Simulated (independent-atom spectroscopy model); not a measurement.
Photoelectron survey of Li₂HN

Material: Li₂HN, density 1.383 g/cm³ (from a DFT-relaxed cell). Peak areas are calculated for a homogeneous solid (computed cross sections, dipole angular factors, TPP-2M paths, tabulated binding energies of the elements, no chemical shifts). The TPP-2M gap parameter is set to 0, which shortens the paths if the solid is an insulator. At this photon energy non-dipole terms are ignored and TPP-2M is extrapolated. Listed are full shells bound by more than 14 eV, with kinetic energy above 150 eV and area above 1 % of the strongest (a doublet is listed only if both partners pass the cuts on binding and kinetic energy, and then whole if its stronger partner passes 1 %); Auger lines and the 2s levels of N, O and F are left out, and shallow levels are bands in real solids.

Input settings:

```yaml
task: "xps"
elements: ["Li", "H", "N"]
counts: [2, 1, 1]
density: 1.383   # g/cm^3
photon_energy: 2984.3   # eV
source_analyser_angle: 90   # deg
valence_electrons: 8
tpp_gap_parameter: 0.0   # eV
```

Conditions: photon energy 2984.3 eV, 90° between source and analyser.

Peaks as binding energy (eV) (assignment, relative intensity): 54.7 (Li 1s, 5.7), 401.6 (N 1s, 100.0).

Question: How do the shares of the listed intensity compare with the atomic fractions?

Answer: N: 94.6 % of the intensity, 25.0 % of the atoms; Li: 5.4 % of the intensity, 50.0 % of the atoms. Subshell cross sections and mean free paths differ from peak to peak. No peak is listed for H (not excited, outside the range or under the cut).
